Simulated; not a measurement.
# ZnS (F-43m): Mg in place of Zn

What happens around Mg in place of Zn in ZnS (F-43m)? The defect sits in a supercell of 32 host atoms, whose cell is held.

Method: DFT PBEsol, scalar-relativistic, plane waves, PAW.

2 further runs of the same task are left out: 2 set aside as unsound or not needed.

## (1) The structure to begin with

The cell holds 32 atoms (MgS16Zn15): a = 9.277 Å, b = 9.277 Å, c = 9.277 Å, α = 109.47°, β = 109.47°, γ = 109.47°.

The coordinates of this cell stand in the input of its own run.

The host was relaxed before at PBEsol: a = 5.356 Å, b = 5.356 Å, c = 5.356 Å, α = 90.00°, β = 90.00°, γ = 90.00° (conventional cell), 19.207 Å³/atom.

Places, in fractions of the supercell: Mg in place of Zn at (0.250, 0.500, 0.250). The start keeps the symmetry of the ideal site.

## (2) Band edges of the host over the zone

input.yaml reads:

```yaml
crystal:
  lattice:
    - [0.0, 2.6780747399, 2.6780747399]
    - [2.6780747399, 0.0, 2.6780747399]
    - [2.6780747399, 2.6780747399, 0.0]
  atoms:
    - { symbol: Zn, position: [0.0, 0.0, 0.0] }
    - { symbol: S, position: [0.25, 0.25, 0.25] }
basis:
  ecutwfc: 420
  xc_grid: 2
kpoints:
  mp_grid: { grid: [8, 8, 8] }
  band_path: { path: [VBM, CBM], npoints: 2 }
hamiltonian:
  xc: pbesol
scf:
  occupations: { method: gaussian, width: 0.02 }
output:
  forces: true
  stress: true
  eigenvalues: true
```

On the command line:

```console
$ dft run input.yaml --threads 8 --pin off --max-ram 16384MiB --backend cpu --events-out ev --progress --plain --runs-dir out
```

Output:

```text
Warning: RAYON_NUM_THREADS=8 ignored (pool sized by the plan → 8); use --threads N
Engine: dft, aarch64-unknown-linux-gnu
Pseudopotentials: kind: paw
Pseudopotential: Zn, paw, valence charge 12, recommended cutoff 420 eV (normal), Zn.paw
Pseudopotential: S, paw, valence charge 6, recommended cutoff 420 eV (normal), S.paw
Functional definition: PBEsol
  exchange = pbesol_x
  correlation = pbesol_c
Crystal: 2 atoms, lattice volume = 38.415 Å³
Basis set: ecut = 420 eV, 749 PW (Γ), exchange–correlation on 54×54×54 points (8 copies of the dense FFT grid, shifted against one another)
Bands: 13, of which v1, the nominal top of the filled ones, is band 9 counted from 1 (8 counted from 0)
Symmetry: 24 space group operations
Space group: F-43m (ITA 216), of the structure as read, at distance tolerance 3.4e-5 Å
k-points: 29 of 512 (time reversal used)
Non-local potential: Zn, projectors of the file, l = 0: 2, l = 1: 2, l = 2: 3, l = 3: 1
Non-local potential: S, projectors of the file, l = 0: 2, l = 1: 2, l = 2: 2
PAW form: soft (Blöchl's): semilocal exchange-correlation on the pseudo side does not see the compensation charge
PAW frozen core: Zn, regenerated for the run's functional, and the local potential with it (the file was generated under x = pbe(κ = 0.804, μ = 0.2195149727645171), c = pbe(β = 0.06672455060314922))
PAW frozen core: S, regenerated for the run's functional, and the local potential with it (the file was generated under x = pbe(κ = 0.804, μ = 0.2195149727645171), c = pbe(β = 0.06672455060314922))
PAW one-centre angular grid: Zn, 590 points (default); XC on 64 Gauss nodes
PAW one-centre angular grid: S, 110 points (default); XC on 64 Gauss nodes
Initial density: superposition of atomic densities (neutral atoms: chi_scale 0, normalization atom), corrected by the library's trained network
Initial wavefunctions: pseudopotential atomic-orbital guess
Functional: x = pbesol(κ = 0.804, μ = 0.12345679012345678), c = pbesol(β = 0.046)
SCF iter   1: F=—  HF=-4167.444392 eV  |F-HF|=—  |Δ(HF+E_count)|=         —  Δρ=5.54e-3  dr2=1.37e-2  ethr=1.77e-3  ⟨swp⟩=5.8  Hψ=2247  notcnv=0
preconditioner: auto → none  [insulator: Δε(μ)=2.031 eV  Ē_g=12.227 eV  σ=0.020 eV  W_gap=1.00  n_scr=14 (ndim 8)  ℏωp=25.4 eV  f_vac=0.023  D(μ)=0.00/eV (n_scr^D=0)  ε∞_Penn≈5.3]
SCF iter   2: F=—  HF=-4167.440111 eV  |F-HF|=—  |Δ(HF+E_count)|=   4.28e-3  Δρ=8.97e-4  dr2=1.58e-4  ethr=7.63e-5  ⟨swp⟩=2.9  Hψ=979  notcnv=0
SCF iter   3: F=—  HF=-4167.440146 eV  |F-HF|=—  |Δ(HF+E_count)|=   3.59e-5  Δρ=7.65e-4  dr2=1.20e-4  ethr=8.78e-7  ⟨swp⟩=2.0  Hψ=617  notcnv=0
SCF iter   4: F=—  HF=-4167.440155 eV  |F-HF|=—  |Δ(HF+E_count)|=   8.10e-6  Δρ=2.47e-4  dr2=1.83e-5  ethr=6.69e-7  ⟨swp⟩=2.0  Hψ=608  notcnv=0
SCF iter   5: F=—  HF=-4167.440157 eV  |F-HF|=—  |Δ(HF+E_count)|=   2.78e-6  Δρ=3.12e-5  dr2=2.09e-7  ethr=1.02e-7  ⟨swp⟩=2.0  Hψ=609  notcnv=0
SCF iter   6: F=-4167.440158 eV  HF=-4167.440158 eV  |F-HF|=3.36e-9  |Δ(HF+E_count)|=   1.48e-7  Δρ=4.24e-6  dr2=3.45e-9  ethr=5.56e-10  ⟨swp⟩=5.3  Hψ=1827  notcnv=0
SCF 1 converged in 6 iterations: F = -4167.440158 eV  dr2 = 3.45e-9
NSCF: frozen V_eff on 16 k-points
NSCF: frozen V_eff on 16 k-points
NSCF: frozen V_eff on 12 k-points
NSCF: frozen V_eff on 2 k-points
NSCF: frozen V_eff on 2 k-points
NSCF: frozen V_eff on 2 k-points
NSCF: frozen V_eff on 2 k-points
NSCF: frozen V_eff on 2 k-points
NSCF: frozen V_eff on 3 k-points
SCF converged after 6 iterations
Free energy (F): -4167.440158 eV
Harris-Foulkes:  -4167.440158 eV  (|F-HF|=3.36e-9)
Internal energy: -4167.440158 eV  (E = F + TS)
E sigma→0 (E₀):  -4167.440158 eV
Fermi energy:    7.082336 eV
--- Per-component energies (eV) ---
  E_band       = 7.334410
  E_kinetic    = 238.647781
  E_local      = -2024.224981  (includes V_loc(G=0)·N_el)
  E_nonlocal   = 643.840168
  E_hartree    = 845.150712
  E_xc         = -232.138059
  E_vxc        = -140.346267  (∫ρ·V_xc dr)
  E_paw        = -2374.998037  (= ΣΔE_a)
  E_vpaw       = -400.884393  (= ΣTr[D̂ρ^β])
  E_aug_tail   = -0.000370  (compensation charges beyond the density's cutoff)
  E_ewald      = -1264.576676
  E_core_change = 0.859304  (= ΣΔE_core)
  E_smearing   = -0.000000  (= −TS)
  E_closure    = -0.000000  (closes the sum)
  Σ components = -4167.440158   (vs F -4167.440158, Δ=0.00e0)
--- Forces (eV/Å), atoms counted from 1 ---
  atom   1  Zn     0.00000000    -0.00000000    -0.00000000
  atom   2  S     -0.00000000     0.00000000    -0.00000000
  max |Σ_I F_I| component: 1.85e-17 eV/Å
--- Stress (GPa, compression-positive) ---
        0.015351      -0.000000      -0.000000
        0.000000       0.015351       0.000000
       -0.000000       0.000000       0.015351
  P = ⅓ Tr σ = 0.0154 GPa (0.154 kbar)
--- Band table (eV; the first three rows and the last of 29) ---
  k-point 0: bands = ["-7.3063", "-0.4460", "-0.4460", "-0.4460", "0.0854", "0.0854", "6.0391", "6.0391", "6.0391", "8.1254", "12.2908", "12.2908", "12.2908"]
  k-point 1: bands = ["-7.1821", "-0.4488", "-0.4237", "-0.4237", "0.0835", "0.0835", "4.8793", "5.8820", "5.8820", "8.9617", "12.2069", "12.5542", "12.5542"]
  k-point 2: bands = ["-6.8561", "-0.4111", "-0.3750", "-0.3750", "0.0867", "0.0867", "3.1011", "5.5419", "5.5419", "9.4707", "12.8955", "12.9314", "12.9314"]
  k-point 28: bands = ["-5.9673", "-0.3192", "-0.1462", "0.0129", "0.0446", "0.5171", "1.2726", "3.1055", "3.1774", "11.5813", "12.1312", "13.8198", "14.0611"]
```

Run time: 0.79 s. Hardware: 8 threads of Arm Neoverse V2, shared host; peak memory 0.34 GiB.

Result: volume 19.207 Å³/atom, pressure 0.02 GPa, mesh gap 2.09 eV.

The search over the zone gives a gap of 2.09 eV.

## (3) The perfect crystal in the supercell of 32 atoms

input.yaml reads:

```yaml
crystal:
  lattice:
    - [-5.3561494797, -5.3561494797, 5.3561494797]
    - [5.3561494797, 5.3561494797, 5.3561494797]
    - [-5.3561494797, 5.3561494797, -5.3561494797]
  atoms:
    - { symbol: Zn, position: [0.25, 0.5, 0.25] }
    - { symbol: Zn, position: [0.5, 0.5, 0.0] }
    - { symbol: Zn, position: [0.25, 0.75, 0.0] }
    - { symbol: Zn, position: [0.75, 0.5, 0.75] }
    - { symbol: Zn, position: [0.5, 0.75, 0.75] }
    - { symbol: Zn, position: [0.25, 0.0, 0.75] }
    - { symbol: Zn, position: [0.0, 0.5, 0.5] }
    - { symbol: Zn, position: [0.75, 0.75, 0.5] }
    - { symbol: Zn, position: [0.5, 0.0, 0.5] }
    - { symbol: Zn, position: [0.25, 0.25, 0.5] }
    - { symbol: Zn, position: [0.0, 0.75, 0.25] }
    - { symbol: Zn, position: [0.75, 0.0, 0.25] }
    - { symbol: Zn, position: [0.5, 0.25, 0.25] }
    - { symbol: Zn, position: [0.0, 0.0, 0.0] }
    - { symbol: Zn, position: [0.75, 0.25, 0.0] }
    - { symbol: Zn, position: [0.0, 0.25, 0.75] }
    - { symbol: S, position: [0.0, 0.25, 0.0] }
    - { symbol: S, position: [0.25, 0.25, 0.75] }
    - { symbol: S, position: [0.0, 0.5, 0.75] }
    - { symbol: S, position: [0.5, 0.25, 0.5] }
    - { symbol: S, position: [0.25, 0.5, 0.5] }
    - { symbol: S, position: [0.0, 0.75, 0.5] }
    - { symbol: S, position: [0.75, 0.25, 0.25] }
    - { symbol: S, position: [0.5, 0.5, 0.25] }
    - { symbol: S, position: [0.25, 0.75, 0.25] }
    - { symbol: S, position: [0.0, 0.0, 0.25] }
    - { symbol: S, position: [0.75, 0.5, 0.0] }
    - { symbol: S, position: [0.5, 0.75, 0.0] }
    - { symbol: S, position: [0.25, 0.0, 0.0] }
    - { symbol: S, position: [0.75, 0.75, 0.75] }
    - { symbol: S, position: [0.5, 0.0, 0.75] }
    - { symbol: S, position: [0.75, 0.0, 0.5] }
basis:
  ecutwfc: 420
  xc_grid: 2
kpoints:
  mp_grid: { grid: [2, 2, 2], shift: [0.5, 0.5, 0.5] }
hamiltonian:
  xc: pbesol
scf:
  occupations: { method: gaussian, width: 0.02 }
output:
  forces: true
  stress: true
  eigenvalues: true
  write_density: true
  write_potential: true
  elf: true
  volumetric_format: npy
```

On the command line:

```console
$ dft run input.yaml --threads 8 --pin off --max-ram 16384MiB --backend cpu --events-out ev --progress --plain --runs-dir out
```

Output, shortened:

```text
Warning: RAYON_NUM_THREADS=8 ignored (pool sized by the plan → 8); use --threads N
[...]
[... 4 set-up lines as earlier in the session ...]
[...]
Crystal: 32 atoms, lattice volume = 614.636 Å³
Basis set: ecut = 420 eV, 12017 PW (Γ), exchange–correlation on 128×128×128 points (8 copies of the dense FFT grid, shifted against one another)
Bands: 176, of which v1, the nominal top of the filled ones, is band 144 counted from 1 (143 counted from 0)
Symmetry: 384 space group operations
Space group: F-43m (ITA 216), of the structure as read, at distance tolerance 8.5e-5 Å
k-points: 2 of 8 (time reversal used)
[...]
SCF iter   1: F=—  HF=-66679.133022 eV  |F-HF|=—  |Δ(HF+E_count)|=         —  Δρ=5.73e-3  dr2=2.32e-1  ethr=1.77e-3  ⟨swp⟩=6.0  Hψ=1387  notcnv=0  defer=1
[...]
SCF iter   8: F=-66679.058687 eV  HF=-66679.058687 eV  |F-HF|=6.66e-9  |Δ(HF+E_count)|=   2.15e-7  Δρ=8.74e-7  dr2=3.97e-9  ethr=3.47e-11  ⟨swp⟩=16.5  Hψ=2722  notcnv=0
[...]
SCF converged after 8 iterations
Free energy (F): -66679.058687 eV
[...]
E sigma→0 (E₀):  -66679.058687 eV
Fermi energy:    7.470801 eV
[...]
--- Forces (eV/Å), atoms counted from 1 ---
  atom   1  Zn     0.00000000     0.00000000    -0.00000000
  atom   2  Zn     0.00000000     0.00000000    -0.00000000
  atom   3  Zn     0.00000000     0.00000000    -0.00000000
  atom   4  Zn     0.00000000    -0.00000000     0.00000000
  atom   5  Zn     0.00000000     0.00000000    -0.00000000
  atom   6  Zn    -0.00000000     0.00000000    -0.00000000
  atom   7  Zn    -0.00000000     0.00000000    -0.00000000
  atom   8  Zn     0.00000000     0.00000000     0.00000000
[...]
--- Stress (GPa, compression-positive) ---
        0.027732      -0.000000       0.000000
        0.000000       0.027732      -0.000000
        0.000000      -0.000000       0.027732
  P = ⅓ Tr σ = 0.0277 GPa (0.277 kbar)
--- Band table (eV) ---
[...]
```

Run time: 6.4 s. Hardware: 8 threads of Arm Neoverse V2, shared host; peak memory 1.4 GiB.

This gives: volume 19.207 Å³/atom, pressure 0.03 GPa, gap on the mesh 3.74 eV.

## (4) Charge 0, atoms relaxed

input.yaml, as its differences from that of step 3:

```diff
@@ -6,3 +6,3 @@
   atoms:
-    - { symbol: Zn, position: [0.25, 0.5, 0.25] }
+    - { symbol: Mg, position: [0.25, 0.5, 0.25] }
     - { symbol: Zn, position: [0.5, 0.5, 0.0] }
@@ -38,2 +38,10 @@
     - { symbol: S, position: [0.75, 0.0, 0.5] }
+  host:
+    lattice:
+      - [0.0, 2.6780747399, 2.6780747399]
+      - [2.6780747399, 0.0, 2.6780747399]
+      - [2.6780747399, 2.6780747399, 0.0]
+    atoms:
+      - { symbol: Zn, position: [0.0, 0.0, 0.0] }
+      - { symbol: S, position: [0.25, 0.25, 0.25] }
 basis:
@@ -49,7 +57,8 @@
   forces: true
-  stress: true
+  stress: false
   eigenvalues: true
-  write_density: true
-  write_potential: true
-  elf: true
-  volumetric_format: npy
+  charged_corrections: { defect_position: [0.25, 0.5, 0.25] }
+relax:
+  adjacent_minimum: "off"
+  f_tol: 0.03
+  max_steps: 40
```

On the command line:

```console
$ dft run input.yaml --threads 8 --pin off --max-ram 16384MiB --backend cpu --events-out ev --progress --plain --runs-dir out
```

Output, shortened:

```text
Warning: RAYON_NUM_THREADS=8 ignored (pool sized by the plan → 8); use --threads N
[...]
[... 1 set-up line as earlier in the session ...]
Pseudopotential: Mg, paw, valence charge 10, recommended cutoff 420 eV (normal), Mg.paw
[... 3 set-up lines as earlier in the session ...]
[...]
Crystal: 32 atoms, lattice volume = 614.636 Å³
Basis set: ecut = 420 eV, 12017 PW (Γ), exchange–correlation on 128×128×128 points (8 copies of the dense FFT grid, shifted against one another)
Bands: 175, of which v1, the nominal top of the filled ones, is band 143 counted from 1 (142 counted from 0)
[... 1 set-up line as earlier in the session ...]
Space group: I-43m (ITA 217), of the structure as read, at distance tolerance 8.5e-5 Å
k-points: 2 of 8 (time reversal used)
[...]
relax step   3: F+E_penalty+E_count = -65311.27013660 eV  Δ(F+E_penalty+E_count) = -2.175e-2 eV  max|allowed force component| = 2.933e-2 eV/Å  Δτ_max = 0.0406 Å  (6 SCF iters, dr2 threshold 2.15e-6 eV, accepted)
[...]
relax step   4: F+E_penalty+E_count = -65311.27013674 eV  Δ(F+E_penalty+E_count) = -1.402e-7 eV  max|allowed force component| = 2.936e-2 eV/Å  Δτ_max = 0.0000 Å  (3 SCF iters, accepted)
SCF converged after 3 iterations
Free energy (F): -65311.270137 eV
[...]
E sigma→0 (E₀):  -65311.270137 eV
Fermi energy:    7.457064 eV
[...]
--- Forces (eV/Å), atoms counted from 1 ---
  atom   1  Mg    -0.00000000    -0.00000000    -0.00000000
  atom   2  Zn     0.00323328    -0.00031635     0.00031635
  atom   3  Zn     0.00031635    -0.00323328     0.00031635
  atom   4  Zn    -0.00000000    -0.00000000     0.00000000
  atom   5  Zn    -0.00031635     0.00031635     0.00323328
  atom   6  Zn    -0.00000000     0.00000000     0.00000000
  atom   7  Zn     0.00323328     0.00031635    -0.00031635
  atom   8  Zn    -0.00031635     0.00323328     0.00031635
[...]
```

## (5) The output, continued: Mg_Zn, charge +0, atoms relaxed at the host's cell

The log, continued, shortened:

```text
  atom  13  Zn    -0.00031635    -0.00031635    -0.00323328
  atom  14  Zn    -0.00323328    -0.00031635    -0.00031635
  atom  15  Zn     0.00031635     0.00323328    -0.00031635
  atom  16  Zn     0.00031635    -0.00031635     0.00323328
  atom  17  S     -0.02935599     0.02935599     0.02935599
  atom  18  S      0.00427484     0.00466278     0.00427484
  atom  19  S     -0.00466278    -0.00427484     0.00427484
  atom  20  S      0.00466278    -0.00427484    -0.00427484
[...]
--- Band table (eV) ---
[...]
--- Relaxed structure (4 steps of the walk, 4 accepted, 0 SCFs on fresh bases) ---
  F+E_penalty+E_count = -65311.27013674 eV   max|allowed force component| = 2.936e-2 eV/Å
  atoms:
    - { symbol: Mg, position: [0.24999999999999994, 0.4999999999999999, 0.24999999999999997] }
    - { symbol: Zn, position: [0.5018065007756813, 0.49999999999999994, -0.0015100120910700573] }
[...]
    - { symbol: S, position: [0.0017283679973554567, 0.7505014739589063, 0.5005014739589064] }
    - { symbol: S, position: [0.7512268940384489, 0.24949852604109354, 0.24999999999999997] }
    - { symbol: S, position: [0.5103065760903427, 0.4999999999999999, 0.24999999999999994] }
    - { symbol: S, position: [0.24999999999999997, 0.7603065760903427, 0.24999999999999997] }
    - { symbol: S, position: [-0.0005014739589064565, 0.0012268940384490001, 0.24999999999999997] }
    - { symbol: S, position: [0.7512268940384488, 0.4999999999999999, -0.0005014739589064565] }
    - { symbol: S, position: [0.5005014739589064, 0.7505014739589063, 0.0017283679973554567] }
    - { symbol: S, position: [0.24999999999999997, 0.0012268940384490001, -0.0005014739589064565] }
    - { symbol: S, position: [0.7487731059615509, 0.7482716320026445, 0.7487731059615509] }
    - { symbol: S, position: [0.49827163200264446, -0.0012268940384489863, 0.7487731059615509] }
    - { symbol: S, position: [0.7487731059615509, -0.0012268940384489863, 0.49827163200264446] }
```

Wall time 21 s (8 threads of Arm Neoverse V2, shared host); peak memory 1.4 GiB.

Relaxation path:

| step | energy from step 1 (eV/cell) | largest force component (eV/Å) |
| --- | --- | --- |
| 1 | 0.0000 | 0.5214 |
| 2 | -0.1350 | 0.1856 |
| 3 | -0.1568 | 0.0293 |
| 4 | -0.1568 | 0.0294 |

Step 1 is the start. Step 4 solves the same geometry again.

The largest move, 0.10 Å, is shared by several atoms, S21 among them.

It ends with free energy -65311.270 eV, gap on the mesh 3.80 eV.

## (6) The neighbours

| state | neighbours of the first change (round the atom where it ends) | largest move from the ideal sites (Å) | cell moment (μB) | gap on the mesh (eV) |
| --- | --- | --- | --- | --- |
| ideal sites | 4 S at 2.32 Å |  | 0.00 |  |
| charge 0 | 4 S at 2.42 Å | 0.10 | 0.00 | 3.80 |

## (7) Summary of results

| quantity | value |
| --- | --- |
| formation energy, neutral | -1.07 eV |
| largest move, neutral | 0.10 Å |

**Reading.** With atoms taken from and given to the elements' standard states, the neutral defect gains 1.07 eV; that is one limit of the chemical potentials, and it holds no correction for gases. A gain means that this limit lies outside the range in which the host is stable, or that the atom binds strongly. In the neutral cell the 4 nearest neighbours move out by 0.10 Å on average. A cell of 32 atoms is small: the defect feels its images, and no test of size was made.
